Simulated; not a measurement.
**Defect calculation, host MgO**

Computed with an electronic-structure code, DFT PBE, scalar-relativistic, plane waves, PAW. Run with 420 eV cutoff, 2×2×2 k-mesh, shifted by half a step, Gaussian smearing of 0.01 eV, collinear spin in charge +1, -1 alone.

Host crystal, relaxed:

```cif
data_structure
_symmetry_space_group_name_H-M 'P 1'
_symmetry_Int_Tables_number 1
_cell_length_a 3.0077
_cell_length_b 3.0077
_cell_length_c 3.0077
_cell_angle_alpha 60.000
_cell_angle_beta 60.000
_cell_angle_gamma 60.000
_cell_volume 19.24
loop_
_atom_site_label
_atom_site_type_symbol
_atom_site_fract_x
_atom_site_fract_y
_atom_site_fract_z
_atom_site_occupancy
Mg1 Mg 0.00000 0.00000 0.00000 1
O1 O 0.50000 0.50000 0.50000 1
```

Supercell of 32 atoms, rows in host cell vectors: 1 -3 1; 1 1 1; -3 1 1. Atoms relax at the host's cell from a start displaced at random by 0.05 Å near the defect, so other minima may exist. The cell is small, so energies carry finite-size errors of tenths of an eV. The host's Kohn–Sham gap is 4.46 eV. Atoms are taken from and returned to the elements' standard states. Charged cells are corrected for image charges with the computed static dielectric tensor (mean 11.2) and aligned with the host's potential at far atoms (alignment terms reach 0.86 eV; the program doubts the alignment in some charges, where it is up to 0.86 eV). No band-filling term is added, and the Fermi level counts from the host's valence band top.

Starting moments were lost in some runs.

The defect is a foreign atom on a Mg site at (0.000, 0.000, 0.000) of the host cell.

```json
{"charge": "+1", "E_f at the valence band top (eV)": "4.37", "over the neutral state (eV)": "0.14", "moment (μB)": "0.00", "largest move (Å)": "0.09", "atoms near the site": "6 O at 2.21 Å"}
{"charge": "0", "E_f at the valence band top (eV)": "4.24", "over the neutral state (eV)": "0.00", "moment (μB)": "0.00", "largest move (Å)": "0.11", "atoms near the site": "6 O at 2.24 Å"}
{"charge": "-1", "E_f at the valence band top (eV)": "9.41", "over the neutral state (eV)": "5.18", "moment (μB)": "0.50", "largest move (Å)": "0.16", "atoms near the site": "6 O at 2.29 Å"}
```

Among the charges computed the stable one is 0 at the valence band top and stays so across the gap. In charge +1, -1 the extra carrier would gain by moving to a band edge of the host, so it isn't bound in the gap. In charge +1, -1 the cell has partly filled bands: a level of the defect may be part filled, the carrier may sit in the host's bands, or levels may cross between the k points, so transitions that involve it are doubtful. Without the alignment that the program doubts, the level (+1/0) would lie at 0.45 eV, inside the gap, so these runs don't decide whether the defect changes charge there. Fractional moments come from partly filled bands of the small cell.

(1) Which element is it? Judge by the nearest distance in charge 0 and covalent radii.
A. K
B. N
C. Cd
D. As
E. Ge

## Answers

(1) C. The nearest neighbour is O at 2.24 Å, and the summed covalent radii with O are 1.85 Å for As, 2.10 Å for Cd, 1.86 Å for Ge, 2.69 Å for K, 1.37 Å for N, so Cd fits best. Bonds can miss such sums by a tenth of an ångström or more.

Cost: 7 of the runs behind this (inputs of 2 to 32 atoms) took 2.4 s to 2.5 min of wall time each (median 39 s), on 1 to 4 threads of Arm Neoverse V1 or Intel Xeon at 2.5 GHz (Skylake/Cascade Lake), where recorded. Among them: PBE single point, 2.4 s on 4 threads; PBE relaxation (3 runs), 62 s to 2.5 min each on 4 threads. Launch command of the longest: `dft run input.yaml --threads 4 --pin off --max-ram 10240MiB --backend cpu --events-out ev --progress --plain --runs-dir out`. This isn't a like-for-like benchmark. Some machines were shared, and the program was a development build.
